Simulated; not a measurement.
# Varying the input for NbRh

All trials start from this input:

```yaml
crystal:
  lattice:
    - [2.842, 0.0, 0.0]
    - [0.0, 2.842, 0.0]
    - [0.0, 0.0, 3.809]
  atoms:
    - { symbol: Nb, position: [0.0, 0.0, 0.0] }
    - { symbol: Rh, position: [0.5, 0.5, 0.5] }
basis:
  ecutwfc: 420
kpoints:
  mp_grid: { grid: [8, 8, 6] }
hamiltonian:
  xc: pbe
scf:
  occupations: { method: gaussian, width: 0.1 }
output:
  forces: true
  stress: true
  eigenvalues: true
```

Command:

```bash
dft run input.yaml --threads 1 --pin off --max-ram 1331MiB --backend cpu --events-out ev --progress --plain --runs-dir out
```

The run converges in 6 SCF iterations on 60 irreducible k-points: pressure 7.36 GPa, no gap.

These settings were drawn at random to show what each does; none of the numbers is a converged property of the crystal. Each trial's input is given as a difference from the reference's; energies are extrapolated to zero smearing where there is one, and pressure is positive in compression. Charged cells sit in a uniform background, and their pressures hang on that convention.

Trial 1:

```diff
 kpoints:
-  mp_grid: { grid: [8, 8, 6] }
+  mp_grid: { grid: [3, 2, 2] }
 hamiltonian:
+  hubbard: { sites: [{ species: Rh, l: d, u_eff: 7.8 }] }
 scf:
-  occupations: { method: gaussian, width: 0.1 }
+  occupations: { method: methfessel_paxton, width: "0.02 Ry" }
 output:
+  dos: { method: smearing }
```

The run converges in 9 SCF iterations on 8 irreducible k-points: pressure 3.49 GPa, no gap. It warns that the count of filled bands differs between k-points; that the mesh lowers the symmetry. Under a U the state reached may not be the lowest.

Trial 2:

```diff
+total_charge: -2
 kpoints:
-  mp_grid: { grid: [8, 8, 6] }
+  mp_grid: { grid: [4, 4, 2], shift: [0.25, 0.25, 0.25] }
 scf:
-  occupations: { method: gaussian, width: 0.1 }
+  occupations: { method: fermi_dirac, width: "600 K" }
```

The run converges in 9 SCF iterations on 20 irreducible k-points: pressure -24.20 GPa (with the neutralising background of the charged cell), no gap. It warns that the mesh lowers the symmetry.

Wall times with 2 atoms in the input: PBE single point (2 runs), 1.2 to 1.9 s each; PBE+U single point, 1.9 s. They ran on one thread (processor not recorded). Each time covers all that its run computed. The program was a development build.
